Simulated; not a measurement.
**Mo: frozen-core PAW against all-electron methods**

```xyz
1
Lattice="-1.5838 1.5838 1.5838 1.5838 -1.5838 1.5838 1.5838 1.5838 -1.5838" Properties=species:S:1:pos:R:3 pbc="T T T"
Mo    0.0000    0.0000    0.0000
```

The cell is the one relaxed in the Materials Project (mp-129), not relaxed further here; entries there can be hypothetical.

Methods: DFT, r2SCAN, PAW with the program's default frozen-core files, scalar-relativistic; DFT, r2SCAN, all-electron PAW with datasets made for the crystal, scalar-relativistic; DFT, r2SCAN, all-electron LAPW, scalar-relativistic.

For PAW: a Γ-centred 15×15×15 k mesh, Fermi–Dirac smearing of 0.05 eV, cutoff 500 eV, no spin polarisation; the PAW files were made with PBE, and the program remakes their frozen cores for this functional. The crystal-made all-electron datasets (AE datasets) take a cutoff of 260 eV at this cell. LAPW targets a basis error of 1 meV/atom. The runs share mesh, smearing and spin set-up. Plane-wave (PAW) pressures include the program's estimate of the Pulay term.

Stress and pressure are positive in compression.

Levels count from the Fermi level.

```tsv
quantity	PAW	AE datasets	LAPW
pressure (GPa)	-4.12	-4.17	-4.16
highest filled level at N (eV)	-3.456	-3.455	-3.455
lowest empty level at N (eV)	1.545	1.539	1.539
highest filled level at P (eV)	-2.727	-2.728	-2.728
lowest empty level at P (eV)	2.701	2.702	2.703
```

Run times: 3 timed runs behind this took 7.3 to 9.7 s of wall time each, on one thread (processor not recorded). The program was a development build.
